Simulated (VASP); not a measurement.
# C: X-ray absorption by the Bethe-Salpeter equation

C, Fd-3m (no. 227), 2 atoms in the cell. PBE, X-ray absorption, Bethe-Salpeter equation; PAW potentials C_GW (PBE set).

| ANTIRES | LADDER | LHARTREE | Onset on the program's own scale (eV) | Main peak above the onset (eV) | Time (s) |
|---|---|---|---|---|---|
| 0 | F | F | 291.0 | 8.8 | 17 |
| 0 | F | default | 291.2 | 8.8 | 17 |
| 0 | default | default | 287.4 | 3.0 | 22 |
| 2 | default | default | 287.4 | 3.0 | 24 |

## Input of the first row

INCAR.step1:
```
GGA = PE
PREC = Normal
ENCUT = 450
EDIFF = 1E-8
ISMEAR = 0
SIGMA = 0.01
LASPH = T
LCHARG = F
LWAVE = T
ALGO = Normal
```

INCAR.step2, as INCAR.step1 but for:
```
- ALGO = Normal
+ ALGO = Exact
+ NELM = 1
+ NBANDS = 64
+ LOPTICS = T
+ ISTART = 1
```

INCAR.step3:
```
GGA = PE
PREC = Normal
ENCUT = 450
EDIFF = 1E-8
ISMEAR = 0
SIGMA = 0.01
LASPH = T
LCHARG = F
LWAVE = T
ALGO = EVGW0
NELMGW = 1
NBANDS = 64
ENCUTGW = 150
NOMEGA = 96
OMEGAMAX = 30
PRECFOCK = Fast
ISTART = 1
NBANDSGW = 24
KPAR = 4
```

INCAR.step4:
```
GGA = PE
PREC = Normal
ENCUT = 450
EDIFF = 1E-8
ISMEAR = 0
SIGMA = 0.01
LASPH = T
LCHARG = F
LWAVE = F
ALGO = BSE
NBANDS = 64
ENCUTGW = 150
NBANDSO = 0
NBANDSV = 12
ICORELEVEL = 2
CLNT = 1
CLN = 1
CLL = 0
CH_AMPLIFICATION = 1000.0
PRECFOCK = Fast
ISTART = 1
ANTIRES = 0
CSHIFT = 0.3
LADDER = F
LHARTREE = F
```

KPOINTS:
```
k-points
0
Gamma
  5 5 5
```

POSCAR:
```
C
1.0
    0.0000000000      1.7833700000      1.7833700000
    1.7833700000      0.0000000000      1.7833700000
    1.7833700000      1.7833700000      0.0000000000
C C
1 1
Direct
    0.7500000000      0.7500000000      0.7500000000
    0.5000000000      0.5000000000      0.5000000000
```

Commands (each step's output is kept before the next begins):
```
cat potpaw_PBE.64/C_GW/POTCAR potpaw_PBE.64/C_GW/POTCAR > POTCAR
cp INCAR.step1 INCAR
mpirun -np 4 vasp_std > vasp.out
cp INCAR.step2 INCAR
mpirun -np 4 vasp_std > vasp.out
cp INCAR.step3 INCAR
mpirun -np 4 vasp_std > vasp.out
cp INCAR.step4 INCAR
mpirun -np 4 vasp_std > vasp.out
```

Changes of the last row against the first:
```
(step 4)
- ANTIRES = 0
- LADDER = False
- LHARTREE = False
+ ANTIRES = 2
```

VASP 6.6.1 took 17 s on 4 cores (Intel Xeon Platinum 8488C (Sapphire Rapids)), a shared host.
